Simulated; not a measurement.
A sound run on EuCd (Pm-3m), volume scaled by 1.1 (DFT, r2SCAN, all-electron PAW with datasets made for the crystal, scalar-relativistic):

```yaml
crystal:
  lattice:
    - [4.0432909226, 0.0, 0.0]
    - [0.0, 4.0432909226, 0.0]
    - [0.0, 0.0, 4.0432909226]
  atoms:
    - { symbol: Eu, position: [0.5, 0.5, 0.5], spin: 7.0 }
    - { symbol: Cd, position: [0.0, 0.0, 0.0] }
magnetization:
  spin_polarized: true
kpoints:
  mp_grid: { grid: [7, 7, 7] }
scf:
  occupations: { method: fermi_dirac, width: 0.03 }
hamiltonian:
  xc: r2scan
  pseudopotentials: { kind: all_electron, datasets: crystal }
output:
  forces: true
  stress: true
  eigenvalues: false
```

It converged in 16 iterations. Site moments (μB): Eu1 6.97, Cd2 0.07. Cell moment 7.32 μB. Pressure -2.41 GPa.

The input is then changed, output keys apart:

```diff
+  hubbard: { sites: [{ species: Eu, l: f, u_eff: 5.0 }], double_counting: fll }
```

Q: How does the run end?

A: The input was rejected before any iteration.
```
Error: 2 input errors — fix all and re-run
  2. hamiltonian.pseudopotentials.datasets: crystal with hamiltonian.hubbard without hamiltonian.hubbard.projectors: augmentation-sphere — beside datasets made for the crystal a Hubbard term projects on shells inside the augmentation spheres: set hamiltonian.hubbard.projectors: augmentation-sphere, with a U that was fitted under it, at the same cutoff radius
```
